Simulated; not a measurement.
Geometry optimisation: input, command and trajectory.

```yaml
crystal:
  lattice:
    - [0.0, 0.0, -5.6555137123]
    - [-2.8984787826, -5.020312516, 0.0]
    - [-2.8984787825, 5.0203125161, 0.0]
  atoms:
    - { symbol: Mo, position: [0.0, 0.5, 0.5] }
    - { symbol: W, position: [0.5, 0.5, 0.0] }
    - { symbol: W, position: [1.0, 0.5, 0.0] }
    - { symbol: W, position: [0.5, 1.0, 0.5] }
    - { symbol: W, position: [1.0, 1.0, 0.5] }
    - { symbol: W, position: [0.5, 1.0, 0.0] }
    - { symbol: W, position: [1.0, 1.0, 0.0] }
    - { symbol: C, position: [0.25, 0.1666666667, 0.8333333333] }
    - { symbol: C, position: [0.75, 0.1666666667, 0.8333333333] }
    - { symbol: C, position: [0.25, 0.1666666667, 0.3333333333] }
    - { symbol: C, position: [0.75, 0.1666666667, 0.3333333333] }
    - { symbol: C, position: [0.25, 0.6666666667, 0.8333333333] }
    - { symbol: C, position: [0.75, 0.6666666667, 0.8333333333] }
    - { symbol: C, position: [0.25, 0.6666666667, 0.3333333333] }
    - { symbol: C, position: [0.75, 0.6666666667, 0.3333333333] }
basis:
  ecutwfc: 420
  xc_grid: 2
kpoints:
  mp_grid: { grid: [4, 5, 5], shift: [0.5, 0.0, 0.0] }
hamiltonian:
  xc: pbesol
scf:
  occupations: { method: gaussian, width: 0.1 }
output:
  forces: true
  stress: false
  eigenvalues: true
  write_density: true
  write_potential: true
  elf: true
  volumetric_format: npy
relax:
  adjacent_minimum: "off"
  f_tol: 0.02
  max_steps: 60
```

```bash
dft run input.yaml --threads 4 --pin off --max-ram 8192MiB --backend cpu --events-out ev --progress --plain --runs-dir out
```

Method: DFT PBEsol, scalar-relativistic, plane waves, PAW.

The cell holds a point defect: Mo after trading places with the vacancy, neutral.

Of 5 frames 5 are shown, positions in Å and forces in eV/Å; the SCF threshold varies from step to step.

```xyz
15
Lattice="0.0000 0.0000 -5.6555 -2.8985 -5.0203 0.0000 -2.8985 5.0203 0.0000" Properties=species:S:1:pos:R:3:forces:R:3 pbc="T T T" step=1 free_energy_over_end_meV_per_atom=40.57
Mo   -2.8985    0.0000    0.0000    0.0000    0.0000    0.0000
W    -1.4492   -2.5102   -2.8278   -1.0117   -0.5841    0.0000
W    -1.4492   -2.5102   -5.6555   -0.6227   -0.3595    0.0000
W    -4.3477   -2.5102   -2.8278    1.0117   -0.5841    0.0000
W    -4.3477   -2.5102   -5.6555    0.6227   -0.3595    0.0000
W    -2.8985   -5.0203   -2.8278    0.0000    1.1683    0.0000
W    -2.8985   -5.0203   -5.6555    0.0000    0.7190    0.0000
C    -2.8985    3.3469   -1.4139    0.0000    0.0000   -1.1565
C    -2.8985    3.3469   -4.2416    0.0000    0.0000    1.1565
C    -1.4492    0.8367   -1.4139    0.9856    0.5691    0.8266
C    -1.4492    0.8367   -4.2416    0.9856    0.5691   -0.8266
C    -4.3477    0.8367   -1.4139   -0.9856    0.5691    0.8266
C    -4.3477    0.8367   -4.2416   -0.9856    0.5691   -0.8266
C    -2.8985   -1.6734   -1.4139    0.0000   -1.1381    0.8266
C    -2.8985   -1.6734   -4.2416    0.0000   -1.1381   -0.8266
15
Lattice="0.0000 0.0000 -5.6555 -2.8985 -5.0203 0.0000 -2.8985 5.0203 0.0000" Properties=species:S:1:pos:R:3:forces:R:3 pbc="T T T" step=2 free_energy_over_end_meV_per_atom=13.60
Mo   -2.8985    0.0000    0.0000    0.0000    0.0000    0.0000
W    -1.5333   -2.5587   -2.8278    1.4089    0.8134    0.0000
W    -1.4135   -2.4895   -5.6555   -1.0466   -0.6042    0.0000
W    -4.2637   -2.5587   -2.8278   -1.4089    0.8134    0.0000
W    -4.3835   -2.4895   -5.6555    1.0466   -0.6042    0.0000
W    -2.8985   -4.9233   -2.8278    0.0000   -1.6269    0.0000
W    -2.8985   -5.0616   -5.6555    0.0000    1.2085    0.0000
C    -2.8985    3.3469   -1.5198    0.0000    0.0000    0.1777
C    -2.8985    3.3469   -4.1357    0.0000    0.0000   -0.1777
C    -1.3700    0.8825   -1.3356   -0.0769   -0.0444   -0.1597
C    -1.3700    0.8825   -4.3199   -0.0769   -0.0444    0.1597
C    -4.4270    0.8825   -1.3356    0.0769   -0.0444   -0.1597
C    -4.4270    0.8825   -4.3199    0.0769   -0.0444    0.1597
C    -2.8985   -1.7650   -1.3356    0.0000    0.0888   -0.1597
C    -2.8985   -1.7650   -4.3199    0.0000    0.0888    0.1597
15
Lattice="0.0000 0.0000 -5.6555 -2.8985 -5.0203 0.0000 -2.8985 5.0203 0.0000" Properties=species:S:1:pos:R:3:forces:R:3 pbc="T T T" step=3 free_energy_over_end_meV_per_atom=0.16
Mo   -2.8985    0.0000    0.0000    0.0000    0.0000    0.0000
W    -1.4935   -2.5357   -2.8278    0.1086    0.0627    0.0000
W    -1.4496   -2.5104   -5.6555    0.1463    0.0845    0.0000
W    -4.3034   -2.5357   -2.8278   -0.1086    0.0627    0.0000
W    -4.3474   -2.5104   -5.6555   -0.1463    0.0845    0.0000
W    -2.8985   -4.9692   -2.8278    0.0000   -0.1254    0.0000
W    -2.8985   -5.0199   -5.6555    0.0000   -0.1689    0.0000
C    -2.8985    3.3469   -1.4825    0.0000    0.0000   -0.1248
C    -2.8985    3.3469   -4.1730    0.0000    0.0000    0.1248
C    -1.3786    0.8775   -1.3567    0.0125    0.0072   -0.0515
C    -1.3786    0.8775   -4.2988    0.0125    0.0072    0.0515
C    -4.4184    0.8775   -1.3567   -0.0125    0.0072   -0.0515
C    -4.4184    0.8775   -4.2988   -0.0125    0.0072    0.0515
C    -2.8985   -1.7550   -1.3567    0.0000   -0.0145   -0.0515
C    -2.8985   -1.7550   -4.2988    0.0000   -0.0145    0.0515
15
Lattice="0.0000 0.0000 -5.6555 -2.8985 -5.0203 0.0000 -2.8985 5.0203 0.0000" Properties=species:S:1:pos:R:3:forces:R:3 pbc="T T T" step=4 free_energy_over_end_meV_per_atom=0.01
Mo   -2.8985    0.0000    0.0000    0.0000    0.0000    0.0000
W    -1.4909   -2.5342   -2.8278   -0.0306   -0.0177    0.0000
W    -1.4457   -2.5081   -5.6555   -0.0342   -0.0198    0.0000
W    -4.3061   -2.5342   -2.8278    0.0306   -0.0177    0.0000
W    -4.3513   -2.5081   -5.6555    0.0342   -0.0198    0.0000
W    -2.8985   -4.9722   -2.8278    0.0000    0.0354    0.0000
W    -2.8985   -5.0244   -5.6555    0.0000    0.0395    0.0000
C    -2.8985    3.3469   -1.4875    0.0000    0.0000   -0.0172
C    -2.8985    3.3469   -4.1681    0.0000    0.0000    0.0172
C    -1.3783    0.8777   -1.3582    0.0041    0.0024   -0.0015
C    -1.3783    0.8777   -4.2973    0.0041    0.0024    0.0015
C    -4.4187    0.8777   -1.3582   -0.0041    0.0024   -0.0015
C    -4.4187    0.8777   -4.2973   -0.0041    0.0024    0.0015
C    -2.8985   -1.7554   -1.3582    0.0000   -0.0047   -0.0015
C    -2.8985   -1.7554   -4.2973    0.0000   -0.0047    0.0015
15
Lattice="0.0000 0.0000 -5.6555 -2.8985 -5.0203 0.0000 -2.8985 5.0203 0.0000" Properties=species:S:1:pos:R:3:forces:R:3 pbc="T T T" step=5 free_energy_over_end_meV_per_atom=0.00
Mo   -2.8985    0.0000    0.0000    0.0000    0.0000    0.0000
W    -1.4916   -2.5346   -2.8278    0.0005    0.0003    0.0000
W    -1.4463   -2.5085   -5.6555   -0.0031   -0.0018    0.0000
W    -4.3054   -2.5346   -2.8278   -0.0005    0.0003    0.0000
W    -4.3507   -2.5085   -5.6555    0.0031   -0.0018    0.0000
W    -2.8985   -4.9714   -2.8278    0.0000   -0.0006    0.0000
W    -2.8985   -5.0237   -5.6555    0.0000    0.0036    0.0000
C    -2.8985    3.3469   -1.4882    0.0000    0.0000   -0.0037
C    -2.8985    3.3469   -4.1673    0.0000    0.0000    0.0037
C    -1.3780    0.8778   -1.3582    0.0008    0.0004   -0.0004
C    -1.3780    0.8778   -4.2973    0.0008    0.0004    0.0004
C    -4.4189    0.8778   -1.3582   -0.0008    0.0004   -0.0004
C    -4.4189    0.8778   -4.2973   -0.0008    0.0004    0.0004
C    -2.8985   -1.7557   -1.3582    0.0000   -0.0009   -0.0004
C    -2.8985   -1.7557   -4.2973    0.0000   -0.0009    0.0004
```

It took 11 s on 4 threads of Intel(R) Xeon(R) 6975P-C (Granite Rapids), with other jobs on the host, peak memory 0.65 GiB.

Spin–orbit coupling is left out, which can shift energies with elements as heavy as these.